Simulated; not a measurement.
**WTeS (TeWS-type): one cell, many starting occupations (series 2)**

Task: map the metastable states of WTeS (TeWS-type) by varying the start. Cell and atoms stay fixed.

Computed with an electronic-structure code (DFT PBE+U (U = 4 eV, J = 0.9 eV on W d), plane waves, PAW, no spin–orbit coupling unless a run says so, unless a step's input says otherwise).

**1. The starting structure**

The structure is trigonal, space group P3m1 (No. 156). The conventional cell has a = 3.360 Å, b = 3.360 Å, c = 23.969 Å, α = 90.00°, β = 90.00°, γ = 120.00°. S (site symmetry 3m) is surrounded by 3 W at 2.46 Å. Te (site symmetry 3m) has 3 W at 2.72 Å as nearest neighbours. W (site symmetry 3m) has 6 S at 2.46 Å as nearest neighbours. Around W (site symmetry 3m) lie 6 Te at 2.72 Å.

As a file:

```
S Te W
1.0
     3.35967    0.00000    0.00000
    -1.67984    2.90956    0.00000
     0.00000    0.00000   23.96888
S Te W
2 2 2
Direct
  0.66667 0.33333 0.08709
  0.66667 0.33333 0.21379
  0.33333 0.66667 0.53077
  0.33333 0.66667 0.37207
  0.33333 0.66667 0.15044
  0.66667 0.33333 0.45144
```

Magnetic order typed: opposed in the cell.

The runs: random orbitals: single harmonics, second filling; random orbitals: fully mixed, first filling; random orbitals: single harmonics, first filling; random orbitals: fully mixed, one electron more; random orbitals: drawn by pairs, second filling.

An earlier series on this cell reached its lowest free state from «natural orbitals of the symmetric run, filled by rank», perhaps among other starts.

**2. Random orbitals: single harmonics, second filling**

File input.yaml:

```yaml
crystal:
  lattice:
    - [3.35967334, 0.0, 0.0]
    - [-1.67983667, 2.90956246, 0.0]
    - [0.0, 0.0, 23.96887969]
  atoms:
    - { symbol: S, position: [0.6666666667, 0.3333333333, 0.087087] }
    - { symbol: S, position: [0.6666666667, 0.3333333333, 0.213792] }
    - { symbol: Te, position: [0.3333333333, 0.6666666667, 0.530771] }
    - { symbol: Te, position: [0.3333333333, 0.6666666667, 0.372075] }
    - { symbol: W, position: [0.3333333333, 0.6666666667, 0.150435], spin: 0.3 }
    - { symbol: W, position: [0.6666666667, 0.3333333333, 0.451445], spin: -0.3 }
basis:
  ecutwfc: 420
  ecutrho_ratio: 4
kpoints:
  mp_grid: { grid: [6, 6, 1] }
hamiltonian:
  xc: pbe
  hubbard:
    sites:
      - { site: 4, l: d, u: 4.0, j: 0.9, starting_ns: [{ spin: up, occupation_matrix: s4up }, { spin: down, occupation_matrix: s4down }] }
      - { site: 5, l: d, u: 4.0, j: 0.9, starting_ns: [{ spin: up, occupation_matrix: s5up }, { spin: down, occupation_matrix: s5down }] }
    occupation_matrices:
      s4up:
        matrix:
          - [0.02, 0.0, 0.0, 0.0, 0.0]
          - [0.0, 0.97, 0.0, 0.0, 0.0]
          - [0.0, 0.0, 0.02, 0.0, 0.0]
          - [0.0, 0.0, 0.0, 0.02, 0.0]
          - [0.0, 0.0, 0.0, 0.0, 0.02]
      s4down:
        matrix:
          - [0.97, 0.0, 0.0, 0.0, 0.0]
          - [0.0, 0.02, 0.0, 0.0, 0.0]
          - [0.0, 0.0, 0.02, 0.0, 0.0]
          - [0.0, 0.0, 0.0, 0.02, 0.0]
          - [0.0, 0.0, 0.0, 0.0, 0.02]
      s5up:
        matrix:
          - [0.02, 0.0, 0.0, 0.0, 0.0]
          - [0.0, 0.02, 0.0, 0.0, 0.0]
          - [0.0, 0.0, 0.02, 0.0, 0.0]
          - [0.0, 0.0, 0.0, 0.97, 0.0]
          - [0.0, 0.0, 0.0, 0.0, 0.02]
      s5down:
        matrix:
          - [0.02, 0.0, 0.0, 0.0, 0.0]
          - [0.0, 0.02, 0.0, 0.0, 0.0]
          - [0.0, 0.0, 0.02, 0.0, 0.0]
          - [0.0, 0.0, 0.0, 0.97, 0.0]
          - [0.0, 0.0, 0.0, 0.0, 0.02]
    ns_hold: { iters: 12 }
scf:
  occupations: { method: gaussian, width: 0.05 }
  lower_state_search: "off"
  max_iter: 150
output:
  forces: true
  stress: true
  eigenvalues: true
  populations: true
  hubbard: { sites: [{ site: 4, l: d }, { site: 5, l: d }] }
magnetization:
  spin_polarized: true
```

The typed matrices put 0.97 on the chosen orbitals and 0.02 on the others, and are held for 12 cycles.

Command:

```console
$ dft run input.yaml --threads 4 --pin off --max-ram 6144MiB --backend cpu --events-out ev --progress --plain --runs-dir out
```

Standard output (excerpt; [...] marks lines left out):

```text
Warning: crystal.symmetry: narrowed to the stabiliser of the occupation matrices — unitary ops 6 → 2; lowered by the specified shells (site 4, l: d), (site 5, l: d); largest admitted image defect 4.4e-16, smallest excluded 7.1e-1 — at a splitting's scale: the group the occupation [...]
Warning: RAYON_NUM_THREADS=4 ignored (pool sized by the plan → 4); use --threads N
S: projections on atomic orbitals take those of the free atom [Ne] 3s2 3p4, of charge +0.00 (hamiltonian.pseudopotentials.projection_atoms); the dataset's partial waves leave at most 1.6e-7 of an orbital's norm unspanned inside its sphere
Te: projections on atomic orbitals take those of the free atom [Kr] 4d10 5s2 5p4, of charge +0.00 (hamiltonian.pseudopotentials.projection_atoms); the dataset's partial waves leave at most 7.8e-6 of an orbital's norm unspanned inside its sphere
W: projections on atomic orbitals take those of the free atom [Kr 4d10 4f14] 5s2 5p6 5d4 6s2, of charge +0.00 (hamiltonian.pseudopotentials.projection_atoms); the dataset's partial waves leave at most 6.5e-5 of an orbital's norm unspanned inside its sphere
[...]
Pseudopotentials: kind: paw
Pseudopotential: S, paw, valence charge 6, recommended cutoff 420 eV (normal), S.paw
Pseudopotential: Te, paw, valence charge 16, recommended cutoff 420 eV (normal), Te.paw
Pseudopotential: W, paw, valence charge 14, recommended cutoff 420 eV (normal), W.paw
Functional definition: PBE
[...]
Crystal: 6 atoms, lattice volume = 234.300 Å³
Basis set: ecut = 420 eV, 4617 PW (Γ), exchange–correlation on 48×48×324 points (8 copies of the dense FFT grid, shifted against one another)
Bands: 44, of which v1, the nominal top of the filled ones, is band 36 counted from 1 (35 counted from 0)
Symmetry: 2 space group operations
k-points: 13 of 36 (time reversal used)
[...]
WARN: the starting moments, 0.6 μB in size (2 sites), cancel, and the state that the SCF closed on does not: its net magnetisation is 8.0e-2 μB in size, over 0.1 of its absolute magnetisation of 1.9e-1 μB. That can be the system's own (a ferrimagnet, charge order, parts that are not each [...]
WARN: hamiltonian.hubbard: on 4 of 4 specified blocks the occupation matrix of this SCF's result fails the test of the specified filling. At site 4 ↑ (sites count from 0 in the list of atoms of the cell that this SCF solves) the least filled combination of the orbitals specified full has [...]
  atom   3  Te     0.00000000     0.00000007    -0.08366508
  atom   4  Te     0.00000000     0.00000007     0.07210319
  atom   5  W      0.00000000     0.00000527     0.00450024
  atom   6  W      0.00000000     0.00000025     0.01898571
[...]
--- Stress (GPa, compression-positive) ---
        0.048589       0.000000       0.000000
        0.000000       0.048581      -0.000000
        0.000000      -0.000000      -0.458596
  P = ⅓ Tr σ = -0.1205 GPa (-1.205 kbar)
--- Band table (eV; the first three rows and the last of 26) ---
[...]
Occupation matrices written to <dir>
--- Löwdin populations: 6 sites ---
  site symbol       q [e]    m [muB]
     0      S      6.1713    -0.0015
     1      S      6.1940    -0.0021
     2     Te     15.8943    -0.0000
     3     Te     15.8723    -0.0002
     4      W     13.4384    -0.0771
     5      W     13.9503    -0.0003
  spilling = 0.006660 (of n_electrons = 72.000000)
--- Occupation matrices: 2 shells (run DFT+U table (all-electron-ortho-atomic); ε = 8.16e-4) ---
  W4 d_5D: site group C3v (3m)
  W4 d_5D up     Tr n = 2.3780  λ = 0.426 0.426 0.490 0.518 0.518  [2× yz 0.50 E(1.00) | z2 1.00 A1(1.00) | 2× x2-y2 0.50 E(1.00)]
  W4 d_5D dn     Tr n = 2.4514  λ = 0.422 0.422 0.461 0.461 0.687  [2× xz 0.50 E(1.00) | 2× xy 0.50 E(1.00) | z2 1.00 A1(1.00)]
  specified occupation → W4 d_5D up: matrix, ‖Δ‖_F = 1.0849, Tr Δ = -1.3280, displaced = 1.2077, d_λ = 1.0014; orbital distance = 1.2246
  specified occupation → W4 d_5D dn: matrix, ‖Δ‖_F = 0.8897, Tr Δ = -1.4014, displaced = 0.9842, d_λ = 0.8897; orbital distance = 0.0000
  W5 d_5D: site group C3v (3m)
  W5 d_5D up     Tr n = 2.6434  λ = 0.513 0.513 0.538 0.540 0.540  [2× yz 0.50 E(1.00) | z2 1.00 A1(1.00) | 2× x2-y2 0.50 E(1.00)]
  W5 d_5D dn     Tr n = 2.6437  λ = 0.513 0.513 0.539 0.539 0.539  [2× xz 0.50 E(1.00) | 3× z2 0.33 E(0.67)]
  specified occupation → W5 d_5D up: matrix, ‖Δ‖_F = 1.0999, Tr Δ = -1.5934, displaced = 1.2271, d_λ = 1.0998; orbital distance = 0.7096
  specified occupation → W5 d_5D dn: matrix, ‖Δ‖_F = 1.1003, Tr Δ = -1.5937, displaced = 1.2275, d_λ = 1.1002; orbital distance = 0.8180
  Tr n, λ and their labels are of the run-group-symmetrised matrices; stabiliser: 6 of 12 elements of G0×{1,Θ} (closed), max defect 3.3e-5 at τ = 1.7e-4
```

It took 24 s on 4 threads of Arm Neoverse V1, shared host; peak memory 0.75 GiB.

It ends with no gap, pressure -0.1 GPa, moments in spheres W -0.06 μB, largest force component 0.15 eV/Å, 2 symmetry operations imposed. The program reports that the typed filling wasn't kept.

The shells' filling, with natural orbitals sorted by occupation:

```
        shell  channel  electrons  over 0.8  0.2 to 0.8  under 0.2
W 5d (atom 5)       up       2.38         0           5          0
W 5d (atom 5)     down       2.45         0           5          0
W 5d (atom 6)       up       2.64         0           5          0
W 5d (atom 6)     down       2.64         0           5          0
```

**3. Random orbitals: fully mixed, first filling**

Changes to input.yaml since step 2:

```diff
@@ -10,4 +10,4 @@
     - { symbol: Te, position: [0.3333333333, 0.6666666667, 0.372075] }
-    - { symbol: W, position: [0.3333333333, 0.6666666667, 0.150435], spin: 0.3 }
-    - { symbol: W, position: [0.6666666667, 0.3333333333, 0.451445], spin: -0.3 }
+    - { symbol: W, position: [0.3333333333, 0.6666666667, 0.150435], spin: 2.0 }
+    - { symbol: W, position: [0.6666666667, 0.3333333333, 0.451445], spin: -2.0 }
 basis:
@@ -26,10 +26,10 @@
         matrix:
-          - [0.02, 0.0, 0.0, 0.0, 0.0]
-          - [0.0, 0.97, 0.0, 0.0, 0.0]
-          - [0.0, 0.0, 0.02, 0.0, 0.0]
-          - [0.0, 0.0, 0.0, 0.02, 0.0]
-          - [0.0, 0.0, 0.0, 0.0, 0.02]
+          - [0.34182, 0.28555, 0.1664, 0.20131, -0.22892]
+          - [0.28555, 0.27705, 0.09576, 0.20468, -0.21335]
+          - [0.1664, 0.09576, 0.83907, -0.26401, 0.02605]
+          - [0.20131, 0.20468, -0.26401, 0.33077, -0.21572]
+          - [-0.22892, -0.21335, 0.02605, -0.21572, 0.2113]
       s4down:
         matrix:
-          - [0.97, 0.0, 0.0, 0.0, 0.0]
+          - [0.02, 0.0, 0.0, 0.0, 0.0]
           - [0.0, 0.02, 0.0, 0.0, 0.0]
@@ -43,3 +43,3 @@
           - [0.0, 0.0, 0.02, 0.0, 0.0]
-          - [0.0, 0.0, 0.0, 0.97, 0.0]
+          - [0.0, 0.0, 0.0, 0.02, 0.0]
           - [0.0, 0.0, 0.0, 0.0, 0.02]
@@ -47,8 +47,8 @@
         matrix:
-          - [0.02, 0.0, 0.0, 0.0, 0.0]
-          - [0.0, 0.02, 0.0, 0.0, 0.0]
-          - [0.0, 0.0, 0.02, 0.0, 0.0]
-          - [0.0, 0.0, 0.0, 0.97, 0.0]
-          - [0.0, 0.0, 0.0, 0.0, 0.02]
-    ns_hold: { iters: 12 }
+          - [0.56484, 0.18768, -0.21464, 0.2876, -0.2382]
+          - [0.18768, 0.10929, 0.02851, 0.07067, -0.18926]
+          - [-0.21464, 0.02851, 0.53063, -0.23144, -0.35201]
+          - [0.2876, 0.07067, -0.23144, 0.20457, -0.00212]
+          - [-0.2382, -0.18926, -0.35201, -0.00212, 0.59067]
+    ns_hold: { iters: 5 }
 scf:
```

The typed matrices are held for 5 cycles.

Command:

```console
$ dft run input.yaml --threads 4 --pin off --max-ram 6144MiB --backend cpu --events-out ev --progress --plain --runs-dir out
```

Standard output (excerpt; [...] marks lines left out):

```text
Warning: crystal.symmetry: narrowed to the stabiliser of the occupation matrices — unitary ops 6 → 1; lowered by the specified shells (site 4, l: d), (site 5, l: d); largest admitted image defect 4.4e-16, smallest excluded 5.0e-1 — at a splitting's scale: the group the occupation [...]
Warning: RAYON_NUM_THREADS=4 ignored (pool sized by the plan → 4); use --threads N
S: projections on atomic orbitals take those of the free atom [Ne] 3s2 3p4, of charge +0.00 (hamiltonian.pseudopotentials.projection_atoms); the dataset's partial waves leave at most 1.6e-7 of an orbital's norm unspanned inside its sphere
Te: projections on atomic orbitals take those of the free atom [Kr] 4d10 5s2 5p4, of charge +0.00 (hamiltonian.pseudopotentials.projection_atoms); the dataset's partial waves leave at most 7.8e-6 of an orbital's norm unspanned inside its sphere
W: projections on atomic orbitals take those of the free atom [Kr 4d10 4f14] 5s2 5p6 5d4 6s2, of charge +0.00 (hamiltonian.pseudopotentials.projection_atoms); the dataset's partial waves leave at most 6.5e-5 of an orbital's norm unspanned inside its sphere
[...]
[... 1 set-up line as earlier in the session ...]
[...]
WARN: hamiltonian.hubbard: on 4 of 4 specified blocks the occupation matrix of this SCF's result fails the test of the specified filling. At site 4 ↑ (sites count from 0 in the list of atoms of the cell that this SCF solves) the least filled combination of the orbitals specified full has [...]
     4      W     13.4398     0.0334
     5      W     13.9501    -0.0001
  spilling = 0.006676 (of n_electrons = 72.000000)
--- Occupation matrices: 2 shells (run DFT+U table (all-electron-ortho-atomic); ε = 1.27e-3) ---
  W4 d_5D: site group C3v (3m)
  W4 d_5D up     Tr n = 2.4319  λ = 0.424 0.424 0.479 0.479 0.628  [2× xz 0.50 E(1.00) | 2× xy 0.50 E(1.00) | z2 1.00 A1(1.00)]
  W4 d_5D dn     Tr n = 2.4005  λ = 0.426 0.426 0.503 0.503 0.544  [2× yz 0.50 E(1.00) | 2× x2-y2 0.50 E(1.00) | z2 1.00 A1(1.00)]
  specified occupation → W4 d_5D up: matrix, ‖Δ‖_F = 1.0943, Tr Δ = -0.4319, displaced = 1.2169, d_λ = 0.9460; orbital distance = 1.5056
  specified occupation → W4 d_5D dn: matrix, ‖Δ‖_F = 1.0342, Tr Δ = -2.3005, displaced = 1.1503, d_λ = 1.0342; orbital distance = 0.0000
  W5 d_5D: site group C3v (3m)
  W5 d_5D up     Tr n = 2.6434  λ = 0.513 0.513 0.539 0.540 0.540  [2× yz 0.50 E(1.00) | 3× z2 0.33 E(0.67)]
  W5 d_5D dn     Tr n = 2.6435  λ = 0.513 0.513 0.539 0.540 0.540  [2× xz 0.50 E(1.00) | 3× z2 0.33 E(0.67)]
  specified occupation → W5 d_5D up: matrix, ‖Δ‖_F = 1.1378, Tr Δ = -2.5434, displaced = 1.2717, d_λ = 1.1378; orbital distance = 0.0000
  specified occupation → W5 d_5D dn: matrix, ‖Δ‖_F = 1.0775, Tr Δ = -0.6435, displaced = 1.2016, d_λ = 1.0608; orbital distance = 1.2560
  Tr n, λ and their labels are of the run-group-symmetrised matrices; stabiliser: 6 of 12 elements of G0×{1,Θ} (closed), max defect 5.3e-5 at τ = 2.7e-4
```

It took 37 s on 4 threads of Arm Neoverse V1, shared host; peak memory 0.84 GiB.

Result: a gap on the mesh of 0.03 eV, pressure -0.2 GPa, no moment over 0.05 μB in any sphere, largest force component 0.09 eV/Å, 1 symmetry operation imposed. The program reports that the typed filling wasn't kept.

The shells' filling, with natural orbitals sorted by occupation:

| shell | channel | electrons | over 0.8 | 0.2 to 0.8 | under 0.2 |
| --- | --- | --- | --- | --- | --- |
| W 5d (atom 5) | up | 2.43 | 0 | 5 | 0 |
| W 5d (atom 5) | down | 2.40 | 0 | 5 | 0 |
| W 5d (atom 6) | up | 2.64 | 0 | 5 | 0 |
| W 5d (atom 6) | down | 2.64 | 0 | 5 | 0 |

**4. Random orbitals: single harmonics, first filling**

Changes to input.yaml since step 3:

```diff
@@ -26,7 +26,7 @@
         matrix:
-          - [0.34182, 0.28555, 0.1664, 0.20131, -0.22892]
-          - [0.28555, 0.27705, 0.09576, 0.20468, -0.21335]
-          - [0.1664, 0.09576, 0.83907, -0.26401, 0.02605]
-          - [0.20131, 0.20468, -0.26401, 0.33077, -0.21572]
-          - [-0.22892, -0.21335, 0.02605, -0.21572, 0.2113]
+          - [0.97, 0.0, 0.0, 0.0, 0.0]
+          - [0.0, 0.02, 0.0, 0.0, 0.0]
+          - [0.0, 0.0, 0.02, 0.0, 0.0]
+          - [0.0, 0.0, 0.0, 0.97, 0.0]
+          - [0.0, 0.0, 0.0, 0.0, 0.02]
       s4down:
@@ -47,7 +47,7 @@
         matrix:
-          - [0.56484, 0.18768, -0.21464, 0.2876, -0.2382]
-          - [0.18768, 0.10929, 0.02851, 0.07067, -0.18926]
-          - [-0.21464, 0.02851, 0.53063, -0.23144, -0.35201]
-          - [0.2876, 0.07067, -0.23144, 0.20457, -0.00212]
-          - [-0.2382, -0.18926, -0.35201, -0.00212, 0.59067]
+          - [0.97, 0.0, 0.0, 0.0, 0.0]
+          - [0.0, 0.02, 0.0, 0.0, 0.0]
+          - [0.0, 0.0, 0.02, 0.0, 0.0]
+          - [0.0, 0.0, 0.0, 0.97, 0.0]
+          - [0.0, 0.0, 0.0, 0.0, 0.02]
     ns_hold: { iters: 5 }
```

The typed matrices put 0.97 on the chosen orbitals and 0.02 on the others, and are held for 5 cycles.

Command:

```console
$ dft run input.yaml --threads 4 --pin off --max-ram 6144MiB --backend cpu --events-out ev --progress --plain --runs-dir out
```

Standard output (excerpt; [...] marks lines left out):

```text
Warning: crystal.symmetry: narrowed to the stabiliser of the occupation matrices — unitary ops 6 → 2; lowered by the specified shells (site 4, l: d), (site 5, l: d); largest admitted image defect 4.4e-16, smallest excluded 7.1e-1 — at a splitting's scale: the group the occupation [...]
Warning: RAYON_NUM_THREADS=4 ignored (pool sized by the plan → 4); use --threads N
S: projections on atomic orbitals take those of the free atom [Ne] 3s2 3p4, of charge +0.00 (hamiltonian.pseudopotentials.projection_atoms); the dataset's partial waves leave at most 1.6e-7 of an orbital's norm unspanned inside its sphere
Te: projections on atomic orbitals take those of the free atom [Kr] 4d10 5s2 5p4, of charge +0.00 (hamiltonian.pseudopotentials.projection_atoms); the dataset's partial waves leave at most 7.8e-6 of an orbital's norm unspanned inside its sphere
W: projections on atomic orbitals take those of the free atom [Kr 4d10 4f14] 5s2 5p6 5d4 6s2, of charge +0.00 (hamiltonian.pseudopotentials.projection_atoms); the dataset's partial waves leave at most 6.5e-5 of an orbital's norm unspanned inside its sphere
[...]
[... 1 set-up line as earlier in the session ...]
[...]
WARN: hamiltonian.hubbard: on 4 of 4 specified blocks the occupation matrix of this SCF's result fails the test of the specified filling. At site 4 ↑ (sites count from 0 in the list of atoms of the cell that this SCF solves) the least filled combination of the orbitals specified full has [...]
     5      W     13.9503     0.0003
  spilling = 0.006660 (of n_electrons = 72.000000)
--- Occupation matrices: 2 shells (run DFT+U table (all-electron-ortho-atomic); ε = 1.09e-3) ---
  W4 d_5D: site group C3v (3m)
  W4 d_5D up     Tr n = 2.4514  λ = 0.422 0.422 0.461 0.461 0.687  [2× yz 0.50 E(1.00) | 2× x2-y2 0.50 E(1.00) | z2 1.00 A1(1.00)]
  W4 d_5D dn     Tr n = 2.3780  λ = 0.426 0.426 0.490 0.518 0.518  [2× xz 0.50 E(1.00) | z2 1.00 A1(1.00) | 2× xy 0.50 E(1.00)]
  specified occupation → W4 d_5D up: matrix, ‖Δ‖_F = 0.9255, Tr Δ = -0.4514, displaced = 1.0184, d_λ = 0.9255; orbital distance = 0.7082
  specified occupation → W4 d_5D dn: matrix, ‖Δ‖_F = 1.0230, Tr Δ = -2.2780, displaced = 1.1390, d_λ = 1.0230; orbital distance = 0.0000
  W5 d_5D: site group C3v (3m)
  W5 d_5D up     Tr n = 2.6437  λ = 0.513 0.513 0.539 0.539 0.539  [2× xz 0.50 E(1.00) | 3× z2 0.33 E(0.67)]
  W5 d_5D dn     Tr n = 2.6434  λ = 0.513 0.513 0.538 0.540 0.540  [2× yz 0.50 E(1.00) | z2 1.00 A1(1.00) | 2× xy 0.50 E(1.00)]
  specified occupation → W5 d_5D up: matrix, ‖Δ‖_F = 1.1379, Tr Δ = -2.5437, displaced = 1.2718, d_λ = 1.1379; orbital distance = 0.0000
  specified occupation → W5 d_5D dn: matrix, ‖Δ‖_F = 1.0619, Tr Δ = -0.6434, displaced = 1.1838, d_λ = 1.0605; orbital distance = 1.4168
  Tr n, λ and their labels are of the run-group-symmetrised matrices; stabiliser: 6 of 12 elements of G0×{1,Θ} (closed), max defect 3.5e-5 at τ = 2.3e-4
```

Run time: 37 s. Hardware: 4 threads of Arm Neoverse V1, shared host; peak memory 0.75 GiB.

Result: no gap, pressure -0.1 GPa, moments in spheres W 0.06 μB, largest force component 0.15 eV/Å, 2 symmetry operations imposed. The program reports that the typed filling wasn't kept.

How the shells are filled (orbitals counted by the eigenvalues of the occupation matrices):

```
        shell  channel  electrons  over 0.8  0.2 to 0.8  under 0.2
W 5d (atom 5)       up       2.45         0           5          0
W 5d (atom 5)     down       2.38         0           5          0
W 5d (atom 6)       up       2.64         0           5          0
W 5d (atom 6)     down       2.64         0           5          0
```

(Continued in part 2 of 2.)
